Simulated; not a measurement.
Input of a run:

Contents of input.yaml:

```yaml
crystal:
  lattice:
    - [3.0, 0.0, 0.0]
    - [0.0, 3.0, 0.0]
    - [0.0, 0.0, 3.38]
  atoms:
    - { symbol: Ru, position: [0.5, 0.5, 0.5] }
    - { symbol: Nb, position: [0.0, 0.0, 0.0] }
hamiltonian:
  xc: blyp
  pseudopotentials: { kind: paw }
kpoints:
  mp_grid: { grid: [9, 9, 8] }
  band_path:
    path:
      - [[0.0, 0.0, 0.0], [0.0, 0.5, 0.0], [0.5, 0.5, 0.0], [0.0, 0.0, 0.0], [0.0, 0.0, 0.5], [0.0, 0.5, 0.5], [0.5, 0.5, 0.5], [0.0, 0.0, 0.5]]
      - [[0.0, 0.5, 0.0], [0.0, 0.5, 0.5]]
      - [[0.5, 0.5, 0.0], [0.5, 0.5, 0.5]]
    npoints: 14
scf:
  occupations: { method: fermi_dirac, width: 0.05 }
  n_extra_bands: 6
output:
  forces: true
  stress: true
  eigenvalues: true
  fatbands: false
```

Potentials or basis: built-in PAW.

Launch:

```console
$ dft run input.yaml --threads 2 --pin off --max-ram 5632MiB --backend cpu --events-out ev --progress --plain --runs-dir out
```

(1) Estimate the pressure.

(2) Estimate the band gap on the k mesh.

## Answers

(1) 23.0 GPa.

(2) none (metal or under the smearing width).

Caveat: so large a pressure means that the cell lies far from this level's equilibrium, or that cutoff or potentials fall short; the PAW data sets come from PBE, with cores solved anew for the run's functional, which leaves a small shift of forces and pressure.

The BLYP band structure behind this (2 atoms in its input) took 4.7 s (wall time) on 2 threads of Intel Xeon at 2.5 GHz (Skylake/Cascade Lake), with a peak memory of 0.36 GiB. The host was shared, and the program was a development build.
